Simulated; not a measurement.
Input and command of a calculation (plane waves; scalar-relativistic PAW potentials unless the input names others):

```yaml
crystal:
  lattice:
    - [4.1788797226, 0.0, 0.0]
    - [0.0, 4.1788797226, 0.0]
    - [0.0, 0.0, 4.2206685199]
  atoms:
    - { symbol: Ti, position: [0.5, 0.5, 0.0] }
    - { symbol: Ti, position: [0.5, 0.0, 0.5] }
    - { symbol: Ti, position: [0.0, 0.5, 0.5] }
    - { symbol: Al, position: [0.0, 0.0, 0.0] }
    - { symbol: C, position: [0.5, 0.5, 0.5] }
basis:
  ecutwfc: 420
kpoints:
  mp_grid: { grid: [8, 8, 8] }
hamiltonian:
  xc: pbe
  hubbard: { sites: [{ species: Ti, l: f, u_eff: 30.0 }] }
scf:
  occupations: { method: gaussian, width: 0.1 }
  max_iter: 100
output:
  forces: true
  eigenvalues: true
  stress: true
```

```bash
dft run input.yaml --threads 1 --pin off --max-ram 2560MiB --backend cpu --events-out ev --progress --plain --runs-dir out
```

Q: Will this input run?

A: The program refuses it, because of a U on a shell that isn't there (hamiltonian.hubbard: not typed → {"sites": [{"species": "Ti", "l": "f", "u_eff": 30.0}]}). Without that key it is accepted.

Abridged log:
```
Error: inconsistent input (hamiltonian.hubbard.sites[].l, hamiltonian.hubbard.sites[].shell): the file of Ti doesn't list 4f, and it can't be added: PBE doesn't bind the shell 4f of the free atom, whose level lies at +1.05 eV. Type an atom or ion with it (hamiltonian.pseudopotentials.projection_atoms), take another file or name another shell
```